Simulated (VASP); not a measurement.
# ScS: band structure with PBE

The system is ScS.

```
Sc S
1.0
     0.00000    2.58300    2.58300
     2.58300    0.00000    2.58300
     2.58300    2.58300    0.00000
Sc S
1 1
Direct
  0.50000 0.50000 0.50000
  0.00000 0.00000 0.00000
```

```yaml
Program: VASP 6.6.1
Task: band structure
Functional: PBE
Potentials_or_basis: VASP PAW PBE potentials, release 54 (Sc_sv, S)
Cutoff: 520 eV
k_mesh: 9 × 9 × 9
Occupations: fermi-dirac, width 0.05 eV
Spin: no spin polarisation
Further_INCAR_settings: ALGO = Normal; EDIFF = 1e-06
```

- Pressure: 3.4 GPa
- Band gap along the path: none (metal or under the smearing width)

Levels at the corners of the path, in eV from the Fermi level:
| point | band 4 | band 5 | band 6 | band 7 | band 8 | band 9 | band 10 | band 11 | band 12 |
| --- | --- | --- | --- | --- | --- | --- | --- | --- | --- |
| Γ | -28.91 | -15.62 | -2.99 | -2.99 | -2.99 | -0.32 | -0.32 | -0.32 | 0.19 |
| X | -28.97 | -14.47 | -6.42 | -4.24 | -4.24 | -2.22 | 1.06 | 2.32 | 2.32 |
| X | -28.97 | -14.47 | -6.42 | -4.24 | -4.24 | -2.22 | 1.06 | 2.32 | 2.32 |
| W | -28.98 | -14.27 | -5.79 | -5.79 | -5.44 | 0.80 | 0.80 | 1.96 | 2.37 |
| W | -28.98 | -14.27 | -5.79 | -5.79 | -5.44 | 0.80 | 0.80 | 1.96 | 2.34 |
| K | -28.95 | -14.29 | -6.12 | -5.91 | -4.70 | -0.48 | 1.98 | 2.19 | 2.44 |
| K | -28.95 | -14.29 | -6.12 | -5.91 | -4.70 | -0.48 | 1.98 | 2.16 | 2.44 |
| Γ | -28.91 | -15.62 | -2.99 | -2.99 | -2.99 | -0.32 | -0.32 | -0.32 | 0.19 |
| Γ | -28.91 | -15.62 | -2.99 | -2.99 | -2.99 | -0.32 | -0.32 | -0.32 | 0.19 |
| L | -28.92 | -14.18 | -7.56 | -5.03 | -5.03 | 1.78 | 1.78 | 2.04 | 2.37 |
| L | -28.92 | -14.18 | -7.56 | -5.03 | -5.03 | 1.78 | 1.78 | 2.04 | 2.37 |
| U | -28.95 | -14.29 | -6.12 | -5.91 | -4.70 | -0.48 | 1.98 | 2.16 | 2.44 |
| U | -28.95 | -14.29 | -6.12 | -5.91 | -4.70 | -0.48 | 1.98 | 2.16 | 2.44 |
| W | -28.98 | -14.27 | -5.79 | -5.79 | -5.44 | 0.80 | 0.80 | 1.96 | 2.33 |
| W | -28.98 | -14.27 | -5.79 | -5.79 | -5.44 | 0.80 | 0.80 | 1.96 | 2.33 |
| L | -28.92 | -14.18 | -7.56 | -5.03 | -5.03 | 1.78 | 1.78 | 2.04 | 2.37 |
| L | -28.92 | -14.18 | -7.56 | -5.03 | -5.03 | 1.78 | 1.78 | 2.04 | 2.37 |
| K | -28.95 | -14.29 | -6.12 | -5.91 | -4.70 | -0.48 | 1.98 | 2.16 | 2.44 |
| U | -28.95 | -14.29 | -6.12 | -5.91 | -4.70 | -0.48 | 1.98 | 2.17 | 2.44 |
| X | -28.97 | -14.47 | -6.42 | -4.24 | -4.24 | -2.22 | 1.06 | 2.32 | 2.32 |

Wall time 23 s on 1 thread of Intel(R) Xeon(R) 6975P-C (Granite Rapids), on a shared host, peak memory 0.16 GiB.
